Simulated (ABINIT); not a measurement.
# NbAl3 (I4/mmm) in ABINIT: convergence with cutoff

Aim: find how far cutoff must go before the results for NbAl3 settle, at RPBE. This setting moves, with any that are tied to it; all else stays.

Program: ABINIT 10.8.3 (patched build). These are calculated values, not measurements. Logs are shortened: lines on timing, memory, paths and dates and some standing lists are left out, and cuts for length are marked. The log counts tension as positive stress, the text compression.

### Step 1. The structure

Symmetry: I4/mmm, No. 139, tetragonal system. The conventional cell has a = 3.834 Å, b = 3.834 Å, c = 8.585 Å, α = 90.00°, β = 90.00°, γ = 90.00°. Around Nb (site symmetry 4/mmm) lie 12 Al at 2.71 to 2.88 Å. Al (site symmetry -4m2) has 8 Al at 2.71 to 2.88 Å and 4 Nb at 2.88 Å as nearest neighbours. Around Al (site symmetry 4/mmm) lie 4 Nb at 2.71 Å and 8 Al at 2.88 Å.

The cell comes from a database or a generator and needn't be the stable form of this composition.

### Step 2. With cutoff 16.5 Ha

run.abi reads:

```
# Pseudopotentials
pp_dirpath "./"
pseudos "Nb.upf, Al.upf"

# Structure
acell 5.0768865549 5.0768865549 5.0768865549 Angstrom
rprim
    -0.3775902617     0.3775902617     0.8454887277
     0.3775902617    -0.3775902617     0.8454887277
     0.3775902617     0.3775902617    -0.8454887277
ntypat 2
znucl 41 13
natom 4
typat 1 2 2 2
xred
     0.0000000000     0.0000000000     0.0000000000
     0.2500000000     0.7500000000     0.5000000000
     0.7500000000     0.2500000000     0.5000000000
     0.5000000000     0.5000000000     0.0000000000

# Plane-wave basis
ecut 16.5

# k points
kptopt 1
ngkpt 7 7 7
nshiftk 1
shiftk 0.0 0.0 0.0

# Exchange and correlation
ixc 15

# Bands and occupations
nband 15
occopt 3
tsmear 0.1 eV

# SCF cycle
nstep 100
tolvrs 1.0e-10

# Output
iomode 3
prtwf 0
prtden 0
prteig 0
prtebands 0
```

Potentials or basis: PseudoDojo NC SR PBE v0.4 stringent.

Started as:

```sh
> abinit run.abi > log 2>&1
```

run.abo:

```text
.Version 10.8.3 of ABINIT
 Symmetries : space group I4/m m m (#139); Bravais tI (body-center tetrag.)
================================================================================
 Values of the parameters that define the memory need of the present run
     intxc =       0    ionmov =       0      iscf =       7    lmnmax =       6
     lnmax =       6     mgfft =      36  mpssoang =       3    mqgrid =    3001
     natom =       4  nloc_mem =       1    nspden =       1   nspinor =       1
    nsppol =       1      nsym =      16    n1xccc =    2501    ntypat =       2
    occopt =       3   xclevel =       2
       mpw =        1383          nfft =       46656          nkpt =          40
================================================================================
================================================================================

--------------------------------------------------------------------------------
------------- Echo of variables that govern the present computation ------------
--------------------------------------------------------------------------------
 -outvars: echo values of preprocessed input variables --------
            acell      9.5939251611E+00  9.5939251611E+00  9.5939251611E+00 Bohr
              amu      9.29063800E+01  2.69815390E+01
             ecut      1.65000000E+01 Hartree
              ixc          15
         kptrlatt        7    0    0      0    7    0      0    0    7
          kptrlen      5.07160180E+01
            natom           4
            nband          15
            ngfft          36      36      36
             nkpt          40
            nstep         100
             nsym          16
           ntypat           2
           occopt           3
           prtden           0
        prtebands           0
           prteig           0
            prtwf           0
            rprim     -3.7759026170E-01  3.7759026170E-01  8.4548872770E-01
                       3.7759026170E-01 -3.7759026170E-01  8.4548872770E-01
                       3.7759026170E-01  3.7759026170E-01 -8.4548872770E-01
          spgroup         139
           tolvrs      1.00000000E-10
           tsmear      3.67493222E-03 Hartree
            typat      1  2  2  2
           xangst      0.0000000000E+00  0.0000000000E+00  0.0000000000E+00
                       1.9169829229E+00 -1.1750094465E-16  2.1462251770E+00
                       1.1087015711E-17  1.9169829229E+00  2.1462251770E+00
                       1.6949488221E-17  1.6949488221E-17  4.2924503540E+00
            xcart      0.0000000000E+00  0.0000000000E+00  0.0000000000E+00
                       3.6225727123E+00 -2.2204460493E-16  4.0557777890E+00
                       2.0951423247E-17  3.6225727123E+00  4.0557777890E+00
                       3.2029890711E-17  3.2029890711E-17  8.1115555781E+00
             xred      0.0000000000E+00  0.0000000000E+00  0.0000000000E+00
                       2.5000000000E-01  7.5000000000E-01  5.0000000000E-01
                       7.5000000000E-01  2.5000000000E-01  5.0000000000E-01
                       5.0000000000E-01  5.0000000000E-01  8.8417523278E-18
            znucl       41.00000   13.00000

================================================================================
[... 118 lines left out ...]
    2      -0.000000000000      0.000000000000      0.000000000000
    3       0.000000000000      0.000000000000      0.000000000000
    4       0.000000000000      0.000000000000      0.000000000000

 cartesian coordinates (angstrom) at end:
    1      0.00000000000000     0.00000000000000     0.00000000000000
    2      1.91698292288590    -0.00000000000000     2.14622517698982
    3      0.00000000000000     1.91698292288590     2.14622517698982
    4      0.00000000000000     0.00000000000000     4.29245035397964

 cartesian forces (hartree/bohr) at end:
    1      0.00000000000000     0.00000000000000     0.00000000000000
    2     -0.00000000000000     0.00000000000000    -0.00000000000000
    3     -0.00000000000000    -0.00000000000000    -0.00000000000000
    4      0.00000000000000     0.00000000000000     0.00000000000000
 frms,max,avg= 1.0794723E-30 2.1461526E-30   0.000E+00  0.000E+00  0.000E+00 h/b

 cartesian forces (eV/Angstrom) at end:
    1      0.00000000000000     0.00000000000000     0.00000000000000
    2     -0.00000000000000     0.00000000000000    -0.00000000000000
    3     -0.00000000000000    -0.00000000000000    -0.00000000000000
    4      0.00000000000000     0.00000000000000     0.00000000000000
 frms,max,avg= 5.5508696E-29 1.1035961E-28   0.000E+00  0.000E+00  0.000E+00 e/A
 length scales=  9.593925161064  9.593925161064  9.593925161064 bohr
              =  5.076886554900  5.076886554900  5.076886554900 angstroms
 Fermi (or HOMO) energy (hartree) =   0.35641   Average Vxc (hartree)=  -0.40184
 Eigenvalues (hartree) for nkpt=  40  k points:
 kpt#   1, nband= 15, wtk=  0.00292, kpt=  0.0000  0.0000  0.0000 (reduced coord)
  -1.64934   -0.76761   -0.76761   -0.76161   -0.02719    0.21579    0.25189    0.25723
   0.27836    0.27836    0.35677    0.41619    0.41619    0.42481    0.43955
      occupation numbers for kpt#   1
   2.00000    2.00000    2.00000    2.00000    2.00000    2.00000    2.00000    2.00000
   2.00000    2.00000    0.95063    0.00000    0.00000    0.00000    0.00000
 prteigrs : prtvol=0 or 1, do not print more k-points.

--- !EnergyTerms
iteration_state     : {dtset: 1, }
comment             : Components of total free energy in Hartree
kinetic             :  2.06399092282779E+01
hartree             :  1.44626606190385E+01
xc                  : -1.64025310580899E+01
Ewald energy        : -4.81145797400181E+01
psp_core            :  1.44409224281975E+00
local_psp           : -5.02766903818061E+01
non_local_psp       :  9.09382416488597E+00
internal            : -6.91533149248920E+01
'-kT*entropy'       : -7.24372627918752E-04
total_energy        : -6.91540392975199E+01
total_energy_eV     : -1.88177727379456E+03
band_energy         : -4.84183307946657E+00
...

 Cartesian components of stress tensor (hartree/bohr^3)
  sigma(1 1)=  8.43963675E-04  sigma(3 2)=  0.00000000E+00
  sigma(2 2)=  8.43963675E-04  sigma(3 1)=  0.00000000E+00
  sigma(3 3)=  8.29625438E-04  sigma(2 1)=  0.00000000E+00

-Cartesian components of stress tensor (GPa)         [Pressure= -2.4690E+01 GPa]
- sigma(1 1)=  2.48302686E+01  sigma(3 2)=  0.00000000E+00
- sigma(2 2)=  2.48302686E+01  sigma(3 1)=  0.00000000E+00
- sigma(3 3)=  2.44084231E+01  sigma(2 1)=  0.00000000E+00

== END DATASET(S) ==============================================================
================================================================================

 -outvars: echo values of variables after computation  --------
            acell      9.5939251611E+00  9.5939251611E+00  9.5939251611E+00 Bohr
           etotal     -6.9154039298E+01
            fcart      5.8693829702E-32  2.1861324976E-31  3.1834669005E-31
                      -1.6766020050E-30  8.3787568488E-31 -1.8006722086E-31
                      -1.8288657081E-31 -2.1461526426E-30 -8.4563213849E-31
                       1.8007947461E-30  1.0896637080E-30  7.0735266930E-31
            rprim     -3.7759026170E-01  3.7759026170E-01  8.4548872770E-01
                       3.7759026170E-01 -3.7759026170E-01  8.4548872770E-01
                       3.7759026170E-01  3.7759026170E-01 -8.4548872770E-01
           strten      8.4396367524E-04  8.4396367524E-04  8.2962543842E-04
                       0.0000000000E+00  0.0000000000E+00  0.0000000000E+00
           xangst      0.0000000000E+00  0.0000000000E+00  0.0000000000E+00
                       1.9169829229E+00 -1.1750094465E-16  2.1462251770E+00
                       1.1087015711E-17  1.9169829229E+00  2.1462251770E+00
                       1.6949488221E-17  1.6949488221E-17  4.2924503540E+00
             xred      0.0000000000E+00  0.0000000000E+00  0.0000000000E+00
                       2.5000000000E-01  7.5000000000E-01  5.0000000000E-01
                       7.5000000000E-01  2.5000000000E-01  5.0000000000E-01
                       5.0000000000E-01  5.0000000000E-01  8.8417523278E-18
 Calculation completed.
```

Wall time 38 s (1 thread of Arm Neoverse V1, shared host); peak memory 0.07 GiB.

Results:

* Free energy: -1881.7773 eV
* Pressure: -24.7 GPa
* Band gap on the k mesh: none (metal or under the smearing width)
* Valence electrons inside the program's atomic spheres: Nb 9.49; Al 0.93, 0.95

### Step 3. With cutoff 20.5 Ha

run.abi: that of step 2 with these lines changed.

```diff
@@ -21,3 +21,3 @@
 # Plane-wave basis
-ecut 16.5
+ecut 20.5
```

Potentials or basis: PseudoDojo NC SR PBE v0.4 stringent.

Started as:

```sh
> abinit run.abi > log 2>&1
```

Wall time 51 s (1 thread of Arm Neoverse V1, shared host); peak memory 0.08 GiB.

The run converged. Its results:

- Free energy: -1884.5415 eV
- Pressure: -13.0 GPa
- Band gap on the k mesh: none (metal or under the smearing width)
- Valence electrons inside the program's atomic spheres: Nb 9.49; Al 0.93, 0.96

### Step 4. With cutoff 24.5 Ha

run.abi: that of step 3 with these lines changed.

```diff
@@ -21,3 +21,3 @@
 # Plane-wave basis
-ecut 20.5
+ecut 24.5
```

Started as:

```sh
> abinit run.abi > log 2>&1
```

Run time: 74 s. Hardware: 1 thread of Arm Neoverse V1, shared host; peak memory 0.1 GiB.

It converged, with:

* Free energy: -1885.7362 eV
* Pressure: -4.7 GPa
* Band gap on the k mesh: none (metal or under the smearing width)
* Valence electrons inside the program's atomic spheres: Nb 9.51; Al 0.93, 0.95

### Step 5. With cutoff 28.5 Ha

run.abi: that of step 4 with these lines changed.

```diff
@@ -21,3 +21,3 @@
 # Plane-wave basis
-ecut 24.5
+ecut 28.5
```

Started as:

```sh
> abinit run.abi > log 2>&1
```

It took 89 s on 1 thread of Arm Neoverse V1, shared host; peak memory 0.11 GiB.

Results (log left out):

```yaml
Free_energy: -1886.1802 eV
Pressure: -0.2 GPa
Band_gap_on_the_k_mesh: none (metal or under the smearing width)
Valence_electrons_inside_the_program's_atomic_spheres: Nb 9.49; Al 0.94, 0.96
```

### Step 6. With cutoff 35 Ha

run.abi: that of step 5 with these lines changed.

```diff
@@ -21,3 +21,3 @@
 # Plane-wave basis
-ecut 28.5
+ecut 35.0
```

Potentials or basis: PseudoDojo NC SR PBE v0.4 stringent.

Started as:

```sh
> abinit run.abi > log 2>&1
```

It took 2.3 min on 1 thread of Arm Neoverse V1, shared host; peak memory 0.14 GiB.

Results (log left out):

| Property | Result |
| --- | --- |
| Free energy | -1886.3466 eV |
| Pressure | 2.3 GPa |
| Band gap on the k mesh | none (metal or under the smearing width) |
| Valence electrons inside the program's atomic spheres | Nb 9.48; Al 0.93, 0.95 |

### Step 7. With cutoff 41 Ha

run.abi: that of step 6 with these lines changed.

```diff
@@ -21,3 +21,3 @@
 # Plane-wave basis
-ecut 35.0
+ecut 41.0
```

Started as:

```sh
> abinit run.abi > log 2>&1
```

Wall time 2.9 min (1 thread of Arm Neoverse V1, shared host); peak memory 0.17 GiB.

Results (log left out):

```yaml
Free_energy: -1886.3597 eV
Pressure: 2.7 GPa
Band_gap_on_the_k_mesh: none (metal or under the smearing width)
Valence_electrons_inside_the_program's_atomic_spheres: Nb 9.50; Al 0.94, 0.96
```

### Step 8. With cutoff 47 Ha

run.abi: that of step 7 with these lines changed.

```diff
@@ -21,3 +21,3 @@
 # Plane-wave basis
-ecut 41.0
+ecut 47.0
```

Started as:

```sh
> abinit run.abi > log 2>&1
```

Wall time 3.2 min (1 thread of Arm Neoverse V1, shared host); peak memory 0.18 GiB.

The run converged. Its results:

```yaml
Free_energy: -1886.3600 eV
Pressure: 2.7 GPa
Band_gap_on_the_k_mesh: none (metal or under the smearing width)
Valence_electrons_inside_the_program's_atomic_spheres: Nb 9.50; Al 0.94, 0.96
```

### Step 9. With cutoff 55.5 Ha

run.abi: that of step 8 with these lines changed.

```diff
@@ -21,3 +21,3 @@
 # Plane-wave basis
-ecut 47.0
+ecut 55.5
```

Potentials or basis: PseudoDojo NC SR PBE v0.4 stringent.

Started as:

```sh
> abinit run.abi > log 2>&1
```

Run time: 5.3 min. Hardware: 1 thread of Arm Neoverse V1, shared host; peak memory 0.25 GiB.

The run converged. Its results:

```yaml
Free_energy: -1886.3610 eV
Pressure: 2.7 GPa
Band_gap_on_the_k_mesh: none (metal or under the smearing width)
Valence_electrons_inside_the_program's_atomic_spheres: Nb 9.50; Al 0.94, 0.96
```

### Step 10. With cutoff 65.5 Ha

run.abi: that of step 9 with these lines changed.

```diff
@@ -21,3 +21,3 @@
 # Plane-wave basis
-ecut 55.5
+ecut 65.5
```

Started as:

```sh
> abinit run.abi > log 2>&1
```

It took 5.9 min on 1 thread of Arm Neoverse V1, shared host; peak memory 0.28 GiB.

Results (log left out):

```
Free energy                                           : -1886.3616 eV
Pressure                                              : 2.7 GPa
Band gap on the k mesh                                : none (metal or under the smearing width)
Valence electrons inside the program's atomic spheres : Nb 9.50; Al 0.94, 0.96
```

### Step 11. Summary

```csv
cutoff,"energy less the tightest run, at zero smearing (meV/atom)",pressure (GPa),SCF cycles,CPU time (s),peak memory (GiB)
16.5 Ha,1146.06,-24.69,10,38,0.07
20.5 Ha,455.01,-12.95,10,51,0.08
24.5 Ha,156.34,-4.71,10,74,0.1
28.5 Ha,45.34,-0.20,10,89,0.11
35 Ha,3.74,2.35,10,140,0.14
41 Ha,0.48,2.71,10,170,0.17
47 Ha,0.39,2.72,10,190,0.18
55.5 Ha,0.13,2.71,10,320,0.25
65.5 Ha,0.00,2.72,10,350,0.28
```

Against the tightest run, the energy stays within 1 meV/atom from 41 Ha on; the pressure stays within 0.1 GPa from 41 Ha on. The tightest run that finished is the yardstick and may itself not be fully converged.

Caveats: the potentials were made for another functional, which shifts forces and pressure.
